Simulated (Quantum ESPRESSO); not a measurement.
**Nb4Ir3: work function with PBE**

Nb4Ir3, a slab with vacuum:

```
Nb Ir
1.0
     2.84800    0.00000    0.00000
     0.00000    2.84800    0.00000
     0.00000    0.00000   26.58900
Nb Ir
4 3
Direct
  0.50000 0.50000 0.28207
  0.50000 0.50000 0.42736
  0.50000 0.50000 0.57264
  0.50000 0.50000 0.71793
  0.00000 0.00000 0.35471
  0.00000 0.00000 0.50000
  0.00000 0.00000 0.64529
```

| Quantity | Value |
| --- | --- |
| Program | Quantum ESPRESSO 7.5 |
| Task | work function |
| Functional | PBE |
| Potentials or basis | PseudoDojo 0.4.1 SR PBE standard |
| Cutoff | 1116 eV |
| Density cutoff | 4463 eV |
| k mesh | 9 × 9 × 1 |
| Occupations | fermi-dirac, width 0.05 eV |
| Spin | no spin polarisation |
| Boundary across the vacuum | none |
| Mixing mode | local-TF |
| Mixing beta | 0.3 |
| Most SCF iterations | 150 |
| SCF threshold | 7e-09 Ry |

| Property | Result |
| --- | --- |
| Largest force | 0.637 eV/Å |
| Band gap on the k mesh | none (metal or under the smearing width) |
| Work function of the upper face | 4.72 eV |
| Work function of the lower face | 4.72 eV |

Forces in eV/Å, atoms in the order of the input:
```
Nb   0.000  0.000  0.287
Ir   0.000  0.000 -0.637
Nb   0.000  0.000 -0.072
Ir   0.000  0.000  0.000
Nb   0.000  0.000  0.072
Ir   0.000  0.000  0.637
Nb   0.000  0.000 -0.287
```

Levels at points of the mesh, in eV from the Fermi level:
```tsv
k point	band 51	band 52	band 53	band 54	band 55	band 56
(0.00, 0.00, 0.00)	-0.27	-0.24	-0.18	-0.05	0.24	1.20
```

Run time: 7.3 min on 1 thread of Arm Neoverse V2 (shared host), peak memory 0.53 GiB.

Spin-orbit coupling is left out, which matters for the levels of Ir.
